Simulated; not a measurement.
InBiO3 — ²⁰⁹Bi NMR of the central transition

Cell: a COD entry, ions relaxed with PBE at fixed cell.

Space group Pna2_1 (No. 33); a = 5.9546, b = 5.6018, c = 8.3863 Å.

```
site  Wyckoff  site symmetry       x       y       z
  In       4a              1  0.9978  0.4997  0.0167
  Bi       4a              1  0.0575  0.9987  0.7893
  O9       4a              1  0.2088  0.1953  0.4358
 O13       4a              1  0.3407  0.6563  0.5296
 O17       4a              1  0.9514  0.3850  0.7582
```

One atom of each set is listed.

Method: Kohn–Sham DFT, PBE, plane waves and PAW, scalar-relativistic, 420 eV cutoff, Γ-centred 4×4×3 k-points, Fermi–Dirac smearing 0.02 eV.

²⁰⁹Bi has I = 9/2 and Q = -516.0 mb (Pyykkö 2018); at 9.4 T its Larmor frequency is ν₀ = 65.4 MHz (from the bare nuclear moment; shielding lowers the observed one by a per cent or two). Only the quadrupole interaction is simulated: positions count from each site's isotropic chemical shift, and shift anisotropy, dipolar and J coupling are left out.

Simulated pattern of one Bi site (static powder, Gaussian broadening 200 kHz):

(offset (kHz), height): (-5254.4, 0), (-4992.4, 2), (-4730.4, 25), (-4468.4, 34), (-4206.4, 36), (-3944.4, 37), (-3682.4, 38), (-3420.4, 40), (-3158.5, 42), (-2896.5, 44), (-2634.5, 46), (-2372.5, 49), (-2110.5, 52), (-1848.5, 57), (-1586.5, 62), (-1324.5, 70), (-1062.6, 86), (-800.6, 99), (-538.6, 83), (-276.6, 78), (-14.6, 77), (247.4, 78), (509.4, 81), (771.4, 100), (1033.3, 54), (1295.3, 40), (1557.3, 36), (1819.3, 33), (2081.3, 31), (2343.3, 22), (2605.3, 2), (2867.3, 0)

Question: Which |C_Q| and η does the pattern imply?

Answer: The pattern spans 7228 kHz before broadening and its centre of gravity is at -988 kHz, which fixes P_Q; the places of the horns and steps fix η. That gives P_Q = 216 MHz, |C_Q| = 200 MHz and η = 0.69. The sign of C_Q can't be read from the pattern.

At this cell the principal stresses reach 6 GPa in size with PBE, which can matter for small gradients. Spin–orbit coupling is left out, which by the program's warning shifts gradients at and beside heavy atoms such as Bi by some per cent, and by up to a factor of two. Newer work puts Q(²⁰⁹Bi) near −420 mb, which would lower these couplings by about a fifth. The database positions were far from equilibrium, so the relaxed structure may not be the compound's real one.

Run time: the run behind this (20 atoms in its input) took 4.2 min (wall time) on one thread of Arm Neoverse V2. Command: `dft run input.yaml --threads 1 --pin off --max-ram 3072MiB --backend cpu --events-out ev --progress --plain --runs-dir out`. The host was shared, and the program was a development build.
